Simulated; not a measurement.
CdTe: strain and displacement

```
CELL_PARAMETERS angstrom
0.00000 3.20500 3.20500
3.20500 0.00000 3.20500
3.20500 3.20500 0.00000
ATOMIC_POSITIONS crystal
Cd 0.00000 0.00000 0.00000
Te 0.75000 0.75000 0.75000
```

Atoms are numbered in the order listed.

The cell is COD entry 1010539, as deposited and not checked against the literature; nothing was relaxed. It differs from other determinations.

No spin–orbit coupling, which matters for the heavy atoms here.

Method: DFT, PBE, all-electron PAW with datasets made for the crystal, scalar-relativistic.

The runs use a Γ-centred 9×9×9 k mesh, Fermi–Dirac smearing of 0.08 eV, cutoff 240 eV (chosen by the program for this cell), no spin polarisation.

The unchanged cell is at 4.25 GPa, so energy changes include a term −P ΔV where the volume moves.

x, y and z are the Cartesian axes of the cell as listed; fractional coordinates follow a strain, and an engineering shear is twice the off-diagonal strain component.

Vzz stands for the principal value of largest size of the field-gradient tensor, whatever its axis.

No spin–orbit coupling: at heavy atoms the gradients can be off by tens of per cent for that reason.

Problem. One change gave: energy change +44 meV/atom; stress change (xx, yy, zz, yz, xz, xy) 2.46, 2.46, 2.23, 0.00, 0.00, 0.00 GPa, compression positive; Vzz in 10²¹ V/m²: Cd1 0 → -0.58 (η = 0.00), Te2 0 → 1.25 (η = 0.00); gap on the k mesh 0.87 → 0.97 eV. Which change was it?
A. atom 1 (Cd) moved by (0.0000, 0.0000, 0.2000) Å
B. x and y strained by -2 %, z held
C. z strained by -2 % at fixed volume

Solution. B. For z strained by -2 % at fixed volume: energy change under 1 meV/atom; stress change (xx, yy, zz, yz, xz, xy) -0.14, -0.14, 0.22, 0.00, 0.00, 0.00 GPa, compression positive; Vzz in 10²¹ V/m²: Cd1 0 → 0.86 (η = 0.00), Te2 0 → -1.74 (η = 0.00); gap on the k mesh 0.87 → 0.81 eV. For atom 1 (Cd) moved by (0.0000, 0.0000, 0.2000) Å: energy change +52 meV/atom; stress change (xx, yy, zz, yz, xz, xy) 0.98, 0.98, 0.10, 0.00, 0.00, -3.86 GPa, compression positive; change of the force on Cd1 (0.000, 0.000, -1.028) eV/Å; Vzz in 10²¹ V/m²: Cd1 0 → -7.25 (η = 0.70), Te2 0 → -6.22 (η = 1.00); gap on the k mesh 0.87 → 0.80 eV.

Problem. What force constant does this one finite step give for Cd1 along its displacement (all its periodic images move with it)?

Solution. k = −ΔF·u/|u|² = 5.14 eV/Å², so the force pulls the atom back.

Timing: 4 timed runs behind this (inputs of 2 atoms) needed 13 to 19 s of wall time each, on one thread of Arm Neoverse V2. Launch command: `dft run input.yaml --threads 1 --pin off --max-ram 2048MiB --backend cpu --events-out ev --progress --plain --runs-dir out`. The hosts were shared, so the times are rough. The program was a development build.
